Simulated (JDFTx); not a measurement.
# TiRh (P4/mmm) in JDFTx: equation of state

How stiff is TiRh in PBEsol, and what volume does it want? The cell is scaled to several volumes.

Program: JDFTx 1.7.0 (patched build). These are calculated values, not measurements. Logs are shortened: lines on timing, memory, paths and dates and some standing lists are left out, and cuts for length are marked. The log counts tension as positive stress, the text compression.

### Step 1. Starting point

The structure is tetragonal, space group P4/mmm (No. 123). Conventional cell: a = 2.988 Å, b = 2.988 Å, c = 3.350 Å, α = 90.00°, β = 90.00°, γ = 90.00°. Around Rh (site symmetry 4/mmm) lie 8 Ti at 2.70 Å and 4 Rh at 2.99 Å. Ti (site symmetry 4/mmm) is surrounded by 8 Rh at 2.70 Å and 4 Ti at 2.99 Å.

### Step 2. Equation of state, PBEsol, 14.06 Å³/atom (volume scaled by 0.94)

File TiRh.in:

```
lattice \
    5.5312345893     0.0000000000     0.0000000000 \
    0.0000000000     5.5312345893     0.0000000000 \
    0.0000000000     0.0000000000     6.2013506942
coords-type Lattice
ion Rh     0.0000000000     0.0000000000     0.0000000000 1
ion Ti     0.5000000000     0.5000000000     0.5000000000 1

ion-species pseudo/Rh.upf
ion-species pseudo/Ti.upf
elec-cutoff 44 352
elec-ex-corr gga-PBEsol
kpoint-folding 9 9 8
elec-smearing Fermi 0.0018374661
elec-n-bands 21
electronic-SCF nIterations 100 energyDiffThreshold 1e-09
electronic-minimize nIterations 30 energyDiffThreshold 1e-7
forces-output-coords Cartesian

dump-name run.$VAR
dump End Ecomponents EigStats BandEigs Kpoints Forces Stress
```

Potentials or basis: PseudoDojo-SR-PBEsol-0.4.1-standard with smoothed tails.

Launch:

```console
$ jdftx -c 1 -i TiRh.in -o TiRh.out
```

What it wrote:

```text
*************** JDFTx 1.7.0 (patched build) ***************

Input parsed successfully to the following command list (including defaults):
[... the input with its defaults ...]

---------- Setting up symmetries ----------

Found 16 point-group symmetries of the bravais lattice
Found 16 space-group symmetries with basis
Applied RMS atom displacement 0 bohrs to make symmetries exact.

---------- Initializing the Grid ----------
R =
[      5.53123            0            0  ]
[            0      5.53123            0  ]
[            0            0      6.20135  ]
unit cell volume = 189.728
G =
[    1.13595          0          0  ]
[          0    1.13595          0  ]
[          0          0     1.0132  ]
Minimum fftbox size, Smin = [  48  48  56  ]
Chosen fftbox size, S = [  48  48  56  ]

---------- Initializing tighter grid for wavefunction operations ----------
R =
[      5.53123            0            0  ]
[            0      5.53123            0  ]
[            0            0      6.20135  ]
unit cell volume = 189.728
G =
[    1.13595          0          0  ]
[          0    1.13595          0  ]
[          0          0     1.0132  ]
Minimum fftbox size, Smin = [  36  36  40  ]
Chosen fftbox size, S = [  36  36  40  ]

---------- Exchange Correlation functional ----------
Initalized PBEsol GGA exchange.
Initalized PBEsol GGA correlation.

---------- Setting up pseudopotentials ----------
Width of ionic core gaussian charges (only for fluid interactions / plotting) set to 0

Reading pseudopotential file 'pseudo/Rh.upf':
  'Rh' pseudopotential, 'PBESOL' functional
  Generated using ONCVPSP code by D. R. Hamann
  17 valence electrons, 4 orbitals, 6 projectors, 1001 radial grid points, with lMax = 2
    4S    l: 0   occupation:  2.0   eigenvalue: -3.029281
    4P    l: 1   occupation:  6.0   eigenvalue: -1.851417
    4D    l: 2   occupation:  8.0   eigenvalue: -0.218779
    5S    l: 0   occupation:  1.0   eigenvalue: -0.158970
  Core radius for overlap checks: 1.34 bohrs.

Reading pseudopotential file 'pseudo/Ti.upf':
  'Ti' pseudopotential, 'PBESOL' functional
  Generated using ONCVPSP code by D. R. Hamann
  12 valence electrons, 4 orbitals, 6 projectors, 1001 radial grid points, with lMax = 2
    3S    l: 0   occupation:  2.0   eigenvalue: -2.295026
    3P    l: 1   occupation:  6.0   eigenvalue: -1.424955
    3D    l: 2   occupation:  2.0   eigenvalue: -0.157121
    4S    l: 0   occupation:  2.0   eigenvalue: -0.164537
  Core radius for overlap checks: 1.61 bohrs.

Initialized 2 species with 2 total atoms.

Folded 1 k-points by 9x9x8 to 648 k-points.

---------- Setting up k-points, bands, fillings ----------
Reduced to 75 k-points under symmetry.
Computing the number of bands and number of electrons
Calculating initial fillings.
nElectrons:  29.000000   nBands: 21   nStates: 75

----- Setting up reduced wavefunction bases (one per k-point) -----
average nbasis = 2644.341 , ideal nbasis = 2644.865

---------- Setting up ewald sum ----------
Optimum gaussian width for ewald sums = 2.042280 bohr.
Real space sum over 1331 unit cells with max indices [  5  5  5  ]
Reciprocal space sum over 2197 terms with max indices [  6  6  6  ]

---------- Allocating electronic variables ----------
Initializing wave functions:  linear combination of atomic orbitals
Note: number of bands (21) exceeds available atomic orbitals (20)
Rh pseudo-atom occupations:   s ( 2 0 )  p ( 6 )  d ( 9 )
Ti pseudo-atom occupations:   s ( 2 2 )  p ( 6 )  d ( 2 )
	FillingsUpdate:  mu: +1.459925068  nElectrons: 29.000000
LCAOMinimize: Iter:   0  F: -161.4211819699499699  |grad|_K:  6.643e-02  alpha:  1.000e+00
	FillingsUpdate:  mu: +0.905592419  nElectrons: 29.000000
LCAOMinimize: Iter:   1  F: -166.7443694400585059  |grad|_K:  1.095e-02  alpha:  5.018e-01  linmin:  8.660e-02  cgtest: -5.321e+00
LCAOMinimize: 	Bad step direction: g.d > 0.
[... 33 lines of inner loops ...]
LCAOMinimize: Iter:  12  F: -169.1942833089814542  |grad|_K:  8.330e-07  alpha:  8.079e-01  linmin: -3.849e-05  cgtest: -2.668e-03
	FillingsUpdate:  mu: +0.779163229  nElectrons: 29.000000
LCAOMinimize: Iter:  13  F: -169.1942833104535850  |grad|_K:  1.586e-07  alpha:  1.276e-01  linmin: -1.320e-04  cgtest:  3.715e-04
LCAOMinimize: Converged (|Delta F|<1.000000e-06 for 2 iters).

-------- Electronic minimization -----------
Will mix electronic density at each iteration.
	FillingsUpdate:  mu: +0.779163229  nElectrons: 29.000000
	FillingsUpdate:  mu: +0.765511181  nElectrons: 29.000000
SCF: Cycle:  0   F: -169.235052975147454   dF: -4.077e-02   |Residual|: 2.114e-01   |deigs|: 5.254e-02
	FillingsUpdate:  mu: +0.738911472  nElectrons: 29.000000
SCF: Cycle:  1   F: -169.224516231612682   dF: +1.054e-02   |Residual|: 1.469e-01   |deigs|: 4.535e-02
	FillingsUpdate:  mu: +0.732843964  nElectrons: 29.000000
SCF: Cycle:  2   F: -169.252139795995362   dF: -2.762e-02   |Residual|: 1.106e-01   |deigs|: 2.692e-02
	FillingsUpdate:  mu: +0.731846198  nElectrons: 29.000000
SCF: Cycle:  3   F: -169.289031388162357   dF: -3.689e-02   |Residual|: 1.642e-02   |deigs|: 1.159e-02
	FillingsUpdate:  mu: +0.731083142  nElectrons: 29.000000
SCF: Cycle:  4   F: -169.289135380091324   dF: -1.040e-04   |Residual|: 1.028e-02   |deigs|: 2.345e-03
	FillingsUpdate:  mu: +0.731189799  nElectrons: 29.000000
SCF: Cycle:  5   F: -169.289465694901878   dF: -3.303e-04   |Residual|: 1.028e-03   |deigs|: 9.753e-04
	FillingsUpdate:  mu: +0.731173044  nElectrons: 29.000000
SCF: Cycle:  6   F: -169.289463322864606   dF: +2.372e-06   |Residual|: 1.393e-03   |deigs|: 2.270e-04
	FillingsUpdate:  mu: +0.731194629  nElectrons: 29.000000
SCF: Cycle:  7   F: -169.289468670328915   dF: -5.347e-06   |Residual|: 2.334e-04   |deigs|: 1.404e-04
	FillingsUpdate:  mu: +0.731197095  nElectrons: 29.000000
SCF: Cycle:  8   F: -169.289468726782928   dF: -5.645e-08   |Residual|: 2.042e-04   |deigs|: 4.259e-06
	FillingsUpdate:  mu: +0.731199743  nElectrons: 29.000000
SCF: Cycle:  9   F: -169.289468782421466   dF: -5.564e-08   |Residual|: 1.470e-04   |deigs|: 8.693e-06
	FillingsUpdate:  mu: +0.731212326  nElectrons: 29.000000
SCF: Cycle: 10   F: -169.289468812060250   dF: -2.964e-08   |Residual|: 3.194e-05   |deigs|: 2.097e-05
	FillingsUpdate:  mu: +0.731210698  nElectrons: 29.000000
SCF: Cycle: 11   F: -169.289468813353523   dF: -1.293e-09   |Residual|: 2.343e-05   |deigs|: 2.105e-06
	FillingsUpdate:  mu: +0.731210386  nElectrons: 29.000000
SCF: Cycle: 12   F: -169.289468815011730   dF: -1.658e-09   |Residual|: 1.362e-05   |deigs|: 1.680e-06
	FillingsUpdate:  mu: +0.731209169  nElectrons: 29.000000
SCF: Cycle: 13   F: -169.289468814662797   dF: +3.489e-10   |Residual|: 1.650e-05   |deigs|: 2.894e-06
	FillingsUpdate:  mu: +0.731210594  nElectrons: 29.000000
SCF: Cycle: 14   F: -169.289468815278241   dF: -6.154e-10   |Residual|: 2.943e-06   |deigs|: 2.724e-06
	FillingsUpdate:  mu: +0.731210814  nElectrons: 29.000000
SCF: Cycle: 15   F: -169.289468815262723   dF: +1.552e-11   |Residual|: 4.262e-06   |deigs|: 8.043e-07
	FillingsUpdate:  mu: +0.731210491  nElectrons: 29.000000
SCF: Cycle: 16   F: -169.289468815304417   dF: -4.169e-11   |Residual|: 5.234e-07   |deigs|: 1.232e-06
	FillingsUpdate:  mu: +0.731210433  nElectrons: 29.000000
SCF: Cycle: 17   F: -169.289468815299443   dF: +4.974e-12   |Residual|: 8.097e-07   |deigs|: 5.285e-07
	FillingsUpdate:  mu: +0.731210474  nElectrons: 29.000000
SCF: Cycle: 18   F: -169.289468815305327   dF: -5.883e-12   |Residual|: 1.505e-07   |deigs|: 2.607e-07
	FillingsUpdate:  mu: +0.731210489  nElectrons: 29.000000
SCF: Cycle: 19   F: -169.289468815301348   dF: +3.979e-12   |Residual|: 7.159e-08   |deigs|: 1.990e-07
	FillingsUpdate:  mu: +0.731210492  nElectrons: 29.000000
SCF: Cycle: 20   F: -169.289468815305270   dF: -3.922e-12   |Residual|: 2.362e-08   |deigs|: 1.631e-07
SCF: Converged (|Residual|<1.000000e-07 for 2 iters).

Setting wave functions to eigenvectors of Hamiltonian

# Stress tensor in Cartesian coordinates [Eh/a0^3]:
[ -0.000171702            0            0  ]
[            0 -0.000171702            0  ]
[            0            0 -0.000284899  ]

# Ionic positions in lattice coordinates:
ion Rh   0.000000000000000   0.000000000000000   0.000000000000000 1
ion Ti   0.500000000000000   0.500000000000000   0.500000000000000 1

# Forces in Cartesian coordinates:
force Rh   0.000000000000000  -0.000000000000000   0.000000000000000 1
force Ti  -0.000000000000000   0.000000000000000   0.000000000000000 1

# Energy components:
   Eewald =     -135.3298618122596224
       EH =       31.0645182103863746
     Eloc =     -114.4949461272754689
      Enl =        7.5245853633084234
      Exc =      -27.5112047508504673
 Exc_core =        7.2819997050776157
       KE =       62.1761603803950536
-------------------------------------
     Etot =     -169.2887490312180603
       TS =        0.0007197840872007
-------------------------------------
        F =     -169.2894688153052698

IonicMinimize: Iter:   0  F: -169.289468815305270  |grad|_K:  0.000e+00
IonicMinimize: Converged (|grad|_K<1.000000e-04).

#--- Lowdin population analysis ---
# oxidation-state Rh -0.117
# oxidation-state Ti +0.336

Dumping 'run.eigStats' ...
	eMin: -2.170360 at state 0 ( [ +0.000000 +0.000000 +0.000000 ] spin 0 )
	HOMO: +0.731204 at state 22 ( [ +0.000000 +0.444444 +0.250000 ] spin 0 )
	mu  : +0.731210
	LUMO: +0.731837 at state 13 ( [ +0.000000 +0.222222 +0.375000 ] spin 0 )
	eMax: +1.345939 at state 4 ( [ +0.000000 +0.000000 +0.500000 ] spin 0 )
	HOMO-LUMO gap: +0.000633
	Optical gap  : +0.011682 at state 33 ( [ +0.111111 +0.222222 +0.375000 ] spin 0 )
Done!
```

Wall time 1.8 min (1 thread of AMD EPYC 9R45 (Zen 5), shared host); peak memory 0.23 GiB.

Results:

- Free energy: -4606.6011 eV
- Pressure: 6.2 GPa
- Band gap on the k mesh: none (metal or under the smearing width)

### Step 3. Equation of state, PBEsol, 14.36 Å³/atom (volume scaled by 0.96)

TiRh.in: that of step 2 with these lines changed.

```diff
@@ -1,5 +1,5 @@
 lattice \
-    5.5312345893     0.0000000000     0.0000000000 \
-    0.0000000000     5.5312345893     0.0000000000 \
-    0.0000000000     0.0000000000     6.2013506942
+    5.5701882289     0.0000000000     0.0000000000 \
+    0.0000000000     5.5701882289     0.0000000000 \
+    0.0000000000     0.0000000000     6.2450236169
 coords-type Lattice
```

Potentials or basis: PseudoDojo-SR-PBEsol-0.4.1-standard with smoothed tails.

Launch:

```console
$ jdftx -c 1 -i TiRh.in -o TiRh.out
```

Wall time 87 s (1 thread of AMD EPYC 9R45 (Zen 5), shared host); peak memory 0.23 GiB.

Results (log left out):

```yaml
Free_energy: -4606.6154 eV
Pressure: 1.4 GPa
Band_gap_on_the_k_mesh: none (metal or under the smearing width)
```

### Step 4. Equation of state, PBEsol, 14.66 Å³/atom (volume scaled by 0.98)

TiRh.in: that of step 3 with these lines changed.

```diff
@@ -1,5 +1,5 @@
 lattice \
-    5.5701882289     0.0000000000     0.0000000000 \
-    0.0000000000     5.5701882289     0.0000000000 \
-    0.0000000000     0.0000000000     6.2450236169
+    5.6086045343     0.0000000000     0.0000000000 \
+    0.0000000000     5.6086045343     0.0000000000 \
+    0.0000000000     0.0000000000     6.2880941064
 coords-type Lattice
```

Launch:

```console
$ jdftx -c 1 -i TiRh.in -o TiRh.out
```

It took 87 s on 1 thread of AMD EPYC 9R45 (Zen 5), shared host; peak memory 0.23 GiB.

Results (log left out):

```
Free energy            : -4606.6128 eV
Pressure               : -2.8 GPa
Band gap on the k mesh : none (metal or under the smearing width)
```

### Step 5. Equation of state, PBEsol, 14.95 Å³/atom

TiRh.in: that of step 4 with these lines changed.

```diff
@@ -1,5 +1,5 @@
 lattice \
-    5.6086045343     0.0000000000     0.0000000000 \
-    0.0000000000     5.6086045343     0.0000000000 \
-    0.0000000000     0.0000000000     6.2880941064
+    5.6465016604     0.0000000000     0.0000000000 \
+    0.0000000000     5.6465016604     0.0000000000 \
+    0.0000000000     0.0000000000     6.3305825175
 coords-type Lattice
```

Launch:

```console
$ jdftx -c 1 -i TiRh.in -o TiRh.out
```

It took 88 s on 1 thread of AMD EPYC 9R45 (Zen 5), shared host; peak memory 0.24 GiB.

It converged, with:

- Free energy: -4606.5952 eV
- Pressure: -6.6 GPa
- Band gap on the k mesh: none (metal or under the smearing width)

### Step 6. Equation of state, PBEsol, 15.25 Å³/atom (volume scaled by 1.02)

TiRh.in: that of step 5 with these lines changed.

```diff
@@ -1,5 +1,5 @@
 lattice \
-    5.6465016604     0.0000000000     0.0000000000 \
-    0.0000000000     5.6465016604     0.0000000000 \
-    0.0000000000     0.0000000000     6.3305825175
+    5.6838968010     0.0000000000     0.0000000000 \
+    0.0000000000     5.6838968010     0.0000000000 \
+    0.0000000000     0.0000000000     6.3725081268
 coords-type Lattice
```

Potentials or basis: PseudoDojo-SR-PBEsol-0.4.1-standard with smoothed tails.

Launch:

```console
$ jdftx -c 1 -i TiRh.in -o TiRh.out
```

Run time: 91 s. Hardware: 1 thread of AMD EPYC 9R45 (Zen 5), shared host; peak memory 0.24 GiB.

Results (log left out):

| Item | Value |
| --- | --- |
| Free energy | -4606.5642 eV |
| Pressure | -10.1 GPa |
| Band gap on the k mesh | none (metal or under the smearing width) |

### Step 7. Equation of state, PBEsol, 15.55 Å³/atom (volume scaled by 1.04)

TiRh.in: that of step 6 with these lines changed.

```diff
@@ -1,5 +1,5 @@
 lattice \
-    5.6838968010     0.0000000000     0.0000000000 \
-    0.0000000000     5.6838968010     0.0000000000 \
-    0.0000000000     0.0000000000     6.3725081268
+    5.7208062559     0.0000000000     0.0000000000 \
+    0.0000000000     5.7208062559     0.0000000000 \
+    0.0000000000     0.0000000000     6.4138892093
 coords-type Lattice
```

Launch:

```console
$ jdftx -c 1 -i TiRh.in -o TiRh.out
```

Wall time 88 s (1 thread of AMD EPYC 9R45 (Zen 5), shared host); peak memory 0.25 GiB.

Results (log left out):

| Property | Result |
| --- | --- |
| Free energy | -4606.5211 eV |
| Pressure | -13.1 GPa |
| Band gap on the k mesh | none (metal or under the smearing width) |

### Step 8. Equation of state, PBEsol, 15.85 Å³/atom (volume scaled by 1.06)

TiRh.in: that of step 7 with these lines changed.

```diff
@@ -1,5 +1,5 @@
 lattice \
-    5.7208062559     0.0000000000     0.0000000000 \
-    0.0000000000     5.7208062559     0.0000000000 \
-    0.0000000000     0.0000000000     6.4138892093
+    5.7572454948     0.0000000000     0.0000000000 \
+    0.0000000000     5.7572454948     0.0000000000 \
+    0.0000000000     0.0000000000     6.4547431082
 coords-type Lattice
```

Launch:

```console
$ jdftx -c 1 -i TiRh.in -o TiRh.out
```

Wall time 1.7 min (1 thread of AMD EPYC 9R45 (Zen 5), shared host); peak memory 0.25 GiB.

Results (log left out):

- Free energy: -4606.4673 eV
- Pressure: -15.8 GPa
- Band gap on the k mesh: none (metal or under the smearing width)

### Step 9. Equation of state, PBEsol

Potentials or basis: PseudoDojo-SR-PBEsol-0.4.1-standard with smoothed tails.

No new run: the results of the series are fitted here.

What came out:

* Equilibrium volume: 14.46 Å³/atom
* Bulk modulus at fixed shape and positions: 210 GPa
* Pressure derivative of the bulk modulus: 4.5

Energy against volume, from the lowest point:
| volume (Å³/atom) | energy (meV/atom) |
| --- | --- |
| 14.057 | 7.13 |
| 14.356 | 0.00 |
| 14.656 | 1.28 |
| 14.955 | 10.08 |
| 15.254 | 25.61 |
| 15.553 | 47.13 |
| 15.852 | 74.02 |

Caveat: the cell was scaled at fixed shape and fractional positions, which overstates the stiffness of a crystal with free parameters, most of all of layers and chains.
